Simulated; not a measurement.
**YHg and the effect of the functional**

The cell as given:

```
Hg Y
1.0
     3.68000    0.00000    0.00000
     0.00000    3.68000    0.00000
     0.00000    0.00000    3.68000
Hg Y
1 1
Cartesian
  0.0000 0.0000 0.0000
  1.8400 1.8400 1.8400
```

Kept alike: task relaxation of cell and atoms; k mesh 7 × 7 × 7; occupations fermi-dirac, width 0.05 eV; no spin polarisation. Program: an electronic-structure code, all-electron LAPW, scalar-relativistic. The mesh is that of the run's cell of 2 atoms. No spin-orbit coupling.

| functional | volume (Å³/atom) |
| --- | --- |
| BLYP | 27.079 |
| LDA | 23.811 |
| PBEsol | 24.622 |

The relaxations keep at least the cell's symmetry (Pm-3m). For a metal such a mesh leaves the last digits unconverged. Relaxations stop with a little pressure left, so the last digits of a volume or edge aren't settled.

Q: What does the functional change here?

A: The volume runs from 23.811 (LDA) to 27.079 Å³/atom (BLYP).

Wall time of the runs with 2 atoms in the input: PBEsol cell relaxation, 18 s; LDA cell relaxation, 21 s; BLYP cell relaxation, 23 s. They ran on one thread of Arm Neoverse V2. Each time covers all that its run computed. The hosts were shared, so the times are rough. The program was a development build.
